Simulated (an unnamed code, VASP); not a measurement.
## GeSe in VASP and in the unnamed code

```
CELL_PARAMETERS angstrom
3.96272 0.00000 0.00000
0.00000 4.23368 0.00000
0.00000 0.00000 31.55786
ATOMIC_POSITIONS crystal
Ge 0.25000 0.40113 0.46161
Ge 0.75000 0.90113 0.53839
Se 0.75000 0.98269 0.45880
Se 0.25000 0.48269 0.54120
```

Alike in both runs: functional PBE; dispersion D3(BJ); k mesh 8 × 6 × 1; occupations gaussian, width 0.02 eV; no spin polarisation.

The unnamed code relaxed the structure, and its values are those at the end. VASP's run is a single point on that final structure, the one shown.

```csv
,VASP,unnamed code
version,VASP 6.6.1,unnamed code
potentials or method,"VASP PAW PBE potentials, release 64 (Ge_d, Se)","scalar-relativistic, plane waves, PAW"
plane-wave cutoff (eV),520,420
valence electrons in the cell,40,60
```

```tsv
	VASP	unnamed code	unnamed code less VASP
gap on the k mesh at the Fermi level (eV)	1.35	1.36	+0.004
least direct gap on the mesh (eV)	1.58	1.59	+0.006
rms of the force components (eV/Å)	0.010	0.003	-0.0073
```

The two sets of potentials don't hold the same shells in valence.
